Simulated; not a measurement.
# FeSe2: the cell at several levels of theory

The task here is to estimate one member of a computed series from the others.

Program: an electronic-structure code. PAW datasets, plane waves, zero pressure. No spin polarisation and no zero-point or thermal motion.

### The system as given

The symmetry is Pnnm (No. 58, orthorhombic); conventional cell a = 4.780 Å, b = 5.756 Å, c = 3.581 Å, 16.42 Å³ an atom. Near Fe stand 6 Se at 2.36–2.38 Å; near Se stand 3 Fe at 2.36–2.38 Å and 1 Se at 2.53 Å.

The structure in full:

```cif
data_structure
_symmetry_space_group_name_H-M 'Pnnm'
_symmetry_Int_Tables_number 58
_cell_length_a 4.7796
_cell_length_b 5.7563
_cell_length_c 3.5809
_cell_angle_alpha 90.000
_cell_angle_beta 90.000
_cell_angle_gamma 90.000
_cell_volume 98.52
loop_
_atom_site_label
_atom_site_type_symbol
_atom_site_symmetry_multiplicity
_atom_site_Wyckoff_symbol
_atom_site_fract_x
_atom_site_fract_y
_atom_site_fract_z
_atom_site_occupancy
Fe1 Fe 2 a 0.00000 0.00000 0.00000 1
Se1 Se 4 g 0.21326 0.36977 0.00000 1
```

Set-up of the first run:

The input, input.yaml:

```yaml
crystal:
  lattice:
    - [4.77959329, 0.0, 0.0]
    - [0.0, 5.75626371, 0.0]
    - [0.0, 0.0, 3.58090064]
  atoms:
    - { symbol: Fe, position: [0.0, 0.0, 0.0] }
    - { symbol: Fe, position: [0.5, 0.5, 0.5] }
    - { symbol: Se, position: [0.21326136, 0.36977222, 0.0] }
    - { symbol: Se, position: [0.78673864, 0.63022778, 0.0] }
    - { symbol: Se, position: [0.71326136, 0.13022778, 0.5] }
    - { symbol: Se, position: [0.28673864, 0.86977222, 0.5] }
kpoints:
  mp_grid: { grid: [6, 4, 6] }
hamiltonian:
  xc: pbe
scf:
  occupations: { method: fermi_dirac, width: 0.02 }
relax:
  f_tol: 0.005
  cell: {}
```

On the command line:

```
dft run input.yaml --threads 2 --pin off --max-ram 18432MiB --backend cpu --events-out ev --progress --plain --runs-dir out
```

Steps of the session up to this table: Relaxing with PBE; Relaxing with r2SCAN; PBEsol: cell and atoms; LDA: cell and atoms.

One table of the session follows, with a row left open; its other results are not shown here.

| level | a (Å) | b (Å) | c (Å) | volume (Å³/atom) |
| --- | --- | --- | --- | --- |
| PBE | 4.803 | 5.777 | 3.600 | 16.648 |
| r2SCAN | 4.783 | 5.759 | 3.583 | 16.448 |
| PBEsol | 4.722 | 5.689 | 3.546 | 15.878 |
| LDA | ? | ? | ? | ? |

Q: Estimate the row for LDA from the others.

As computed: a (Å): 4.685; b (Å): 5.645; c (Å): 3.517; volume (Å³/atom): 15.503. In the column «a (Å)» it is the lowest.

From the start to the first minimum the volume moved by +1.4 %. The volume runs from LDA (least) to PBE (most), a spread of 7.4 %, or 2.4 % in length if all axes shared it alike.

Wall-clock times with 6 atoms in the input: PBE relaxation, 25 s; LDA relaxation, 28 s; PBEsol relaxation, 29 s; r2SCAN relaxation, 54 s. They ran on 2 threads of AMD EPYC 7R13 (Zen 3). The times give a sense of scale, and aren't a controlled comparison. The hosts were shared with other jobs. The program was a development build.
